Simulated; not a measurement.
**RbB₂P₂HO₉: ⁸⁷Rb NMR of the central transition**

Cell: a Materials Project structure (computed, not necessarily an observed phase), its atoms then relaxed with PBE in this cell.

Space group P2_1/c (No. 14); a = 6.8636, b = 12.3075, c = 8.9474 Å, β = 97.61°.

| site | Wyckoff | site symmetry | x | y | z |
| --- | --- | --- | --- | --- | --- |
| Rb | 4e | 1 | 0.7312 | 0.3836 | 0.1868 |
| B5 | 4e | 1 | 0.9354 | 0.6384 | 0.3598 |
| B7 | 4e | 1 | 0.6186 | 0.6354 | 0.4657 |
| H | 4e | 1 | 0.7742 | 0.9749 | 0.4108 |
| P17 | 4e | 1 | 0.8742 | 0.7092 | 0.0582 |
| P19 | 4e | 1 | 0.7067 | 0.0369 | 0.1780 |
| O25 | 4e | 1 | 0.9881 | 0.2039 | 0.0042 |
| O27 | 4e | 1 | 0.9252 | 0.0464 | 0.1546 |
| O28 | 4e | 1 | 0.9407 | 0.7172 | 0.2314 |
| O30 | 4e | 1 | 0.8967 | 0.9042 | 0.4999 |
| O33 | 4e | 1 | 0.7465 | 0.5932 | 0.3681 |
| O34 | 4e | 1 | 0.6575 | 0.7502 | 0.0132 |
| O35 | 4e | 1 | 0.6820 | 0.0345 | 0.3486 |
| O36 | 4e | 1 | 0.6215 | 0.9281 | 0.1124 |
| O38 | 4e | 1 | 0.5920 | 0.1366 | 0.1059 |

One atom of each set is listed.

All values are calculated (DFT, PBE, plane waves and PAW, scalar-relativistic, 420 eV cutoff, Γ-centred 3×2×3 k-points, Fermi–Dirac smearing 0.02 eV), not measured.

⁸⁷Rb has I = 3/2 and Q = 133.5 mb (Pyykkö 2018); at 18.8 T its Larmor frequency is ν₀ = 262.9 MHz. Only the quadrupole interaction is simulated: positions count from each site's isotropic chemical shift, and J coupling is left out, as are shift anisotropy and dipolar coupling, which fast spinning averages.

Question: Simulate the second-order pattern (fast magic-angle spinning, Gaussian broadening 0.4 kHz) of site Rb (12 O at 3.04–3.43 Å).

Answer: The calculation gives C_Q = -6.64 MHz and η = 0.65, so ν_Q = 3.32 MHz and the centre of gravity lies at -18.2 ppm (-4.78 kHz).

| offset (kHz) | height |
| --- | --- |
| -11.81 | 0 |
| -11.41 | 1 |
| -11.01 | 7 |
| -10.62 | 8 |
| -10.22 | 9 |
| -9.82 | 10 |
| -9.43 | 19 |
| -9.03 | 24 |
| -8.63 | 25 |
| -8.24 | 27 |
| -7.84 | 28 |
| -7.44 | 31 |
| -7.05 | 34 |
| -6.65 | 39 |
| -6.25 | 68 |
| -5.86 | 100 |
| -5.46 | 78 |
| -5.06 | 72 |
| -4.67 | 74 |
| -4.27 | 86 |
| -3.87 | 83 |
| -3.47 | 64 |
| -3.08 | 55 |
| -2.68 | 49 |
| -2.28 | 45 |
| -1.89 | 42 |
| -1.49 | 39 |
| -1.09 | 37 |
| -0.70 | 35 |
| -0.30 | 24 |
| 0.10 | 3 |
| 0.49 | 0 |

Without spin–orbit coupling (the program notes it for Rb) the gradients can shift by some per cent, and by up to a factor of two, as the program warns.

Time and hardware: the run behind this (60 atoms in its input) took 3.3 min on 4 threads of Arm Neoverse V2, with a peak memory of 4.1 GiB. Command: `dft run input.yaml --threads 4 --pin off --max-ram 8192MiB --backend cpu --events-out ev --progress --plain --runs-dir out`. The host was shared, and the program was a development build.
